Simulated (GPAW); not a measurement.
Runs of GPAW 26.7.0 on AlAu. The structure is cubic, space group Pm-3m (No. 221). Conventional cell: a = 3.224 Å, b = 3.224 Å, c = 3.224 Å, α = 90.00°, β = 90.00°, γ = 90.00°. Au (site symmetry m-3m) has 8 Al at 2.79 Å as nearest neighbours. Around Al (site symmetry m-3m) lie 8 Au at 2.79 Å. The cell comes from a database or a generator and needn't be the stable form of this composition.

| level | gap on the mesh (eV) | pressure (GPa) | relaxed volume (Å³/atom) |
| --- | --- | --- | --- |
| PBEsol+D3 | none | -0.1 | 15.72 |
| PBEsol | none | 0.0 | 16.11 |
| PBEsol+D3(BJ)+ATM | none | -0.1 | (a) |
| PBEsol+D4 | none | -0.1 | 15.78 |
| PBEsol+D3(BJ) | none | -0.1 | (b) |

Alike in all rows: task relaxation of cell and atoms; potentials or basis PAW data sets generated in the run's folder for this functional, pw; no spin polarisation; cell relaxed; k mesh 8 × 8 × 8; cutoff (eV) 600; smearing fermi-dirac 0.05 eV.

Question: Estimate the missing entries.

Answer: (a) 15.65; (b) 15.54.

Caveats: with this Au data set, volumes or pressures lay over 1.5 % or 2 GPa off other programs in two to four cells of ten; the real-space grid changes only in steps as the cell moves; pairwise dispersion overbinds metals, which lowers pressure and volume (some runs).

A k mesh can miss the band edges, and the runs leave out spin-orbit coupling on Au.

A gap of «none» marks a metal or a gap under the smearing width.

Run times: 5 timed runs behind this (inputs of 2 atoms) took 46 to 51 s of wall time each (median 48 s), on one thread of Arm Neoverse V1. For example: PBEsol cell relaxation, 46 s; PBEsol+D3 cell relaxation, 47 s; PBEsol+D3(BJ) cell relaxation, 48 s; PBEsol+D4 cell relaxation, 51 s. This isn't a like-for-like benchmark. The hosts were shared with other jobs, which can slow a run.
